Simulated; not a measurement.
Space group Imma (No. 74). a = 6.118 Å, b = 8.652 Å, c = 6.199 Å, α = 90.00°, β = 90.00°, γ = 90.00°
| atom | site | symmetry | x | y | z |
| --- | --- | --- | --- | --- | --- |
| Ba | 4e | mm2 | 0.5000 | 0.7500 | 0.4921 |
| Pb | 4b | 2/m.. | 0.0000 | 0.0000 | 0.5000 |
| O | 8g | .2. | 0.2500 | 0.9561 | 0.2500 |
| O | 4e | mm2 | 0.0000 | 0.2500 | 0.4246 |

Equation of state of this BaPbO₃ structure (not necessarily the ground state), with shape and atoms relaxed at each volume where symmetry leaves them free. All numbers below come from an electronic-structure code, DFT PBE, scalar-relativistic, plane waves, PAW.

Plane waves to 420 eV, a k mesh through Γ of 8×8×8 on the computed 10-atom cell and Gaussian smearing (0.01 eV); no spin polarisation.

```tsv
V (Å³/atom)	E − E(largest V) (meV/atom)	P (GPa)	gap on mesh (eV)
14.929	8.54	11.71	0.33
15.421	-20.11	7.09	0.30
15.913	-35.81	3.25	0.26
16.406	-40.71	0.04	0.21
16.898	-36.61	-2.64	0.17
17.390	-24.99	-4.86	0.14
18.046	0.00	-7.24	0.11
```

Question: Fit a third-order Birch–Murnaghan equation to E(V).

Answer: V0 = 16.41 Å³/atom, B0 = 97 GPa, B0' = 5.1.

Spin-orbit coupling is left out, which matters for the bands of heavy elements.

Cost: 7 runs of about 37 core-minutes in all, on Arm Neoverse V1 (shared hosts).